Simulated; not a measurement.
## Cs: do the settings matter for the field gradients?

Cell: a computed structure from the Materials Project (it need not be an observed phase), atoms as given.

```
CELL_PARAMETERS angstrom
5.51926 0.00000 0.00000
0.00000 10.05168 0.00000
0.00000 0.00000 8.98807
ATOMIC_POSITIONS crystal
Cs 0.73930 0.39474 0.75000
Cs 0.26070 0.60526 0.25000
Cs 0.73930 0.10526 0.25000
Cs 0.26070 0.89474 0.75000
```

Atom numbers follow the list; atoms alike are taken as one site, whose name carries the number of the first.

Reference run. The numbers come from a DFT calculation (PBE, plane waves and PAW (field gradients read without the response of the frozen cores, which leaves them typically 4 to 6 % off), scalar-relativistic, 420 eV cutoff, Γ-centred 5×3×3 k-points, Fermi–Dirac smearing 0.05 eV).

Task: The input is changed as follows: `kpoints.mp_grid.grid`: [5, 3, 3] → [2, 2, 2]; `hamiltonian.xc`: pbe → rpbe; `scf.occupations.width`: 0.05 → not typed; `scf.occupations.method`: fermi_dirac → tetrahedron. What happens to V_zz (10²¹ V/m²) and η?

Result: 

```
site  atom  V_zz reference  η reference  V_zz changed  η changed
  Cs     1          -0.083         0.28         -0.24       0.48
```

The largest change is on Cs, whose values along the first run's principal axes go from -0.083, 0.030, 0.053 to 0.063, 0.093, -0.16, with a new V_zz of -0.24 along another axis. On Cs the largest principal value lies along another axis in the second run, so the two V_zz can't be compared directly. SCF iterations: 7 and 7. New warnings: band table not solved further, tetrahedron derivatives may miss energy slope. In the changed run the k-mesh is coarser than the standard one, so its values aren't converged ones.

On the reference run: With no gap above 0.1 eV, as in a metal, the gradients can converge slowly in k. Without spin–orbit coupling (the program notes it for Cs) the gradients can shift by some per cent, and by up to a factor of two, as the program warns.

Of two timed runs behind this (inputs of 4 atoms), the shorter needed 4.3 s of wall time and the longer 7.5 s, on one thread of Intel Xeon Platinum 8488C (Sapphire Rapids). Launch command: `dft run input.yaml --threads 1 --pin off --max-ram 3072MiB --backend cpu --events-out ev --progress --plain --runs-dir out`. The hosts were shared with other jobs. The program was a development build.
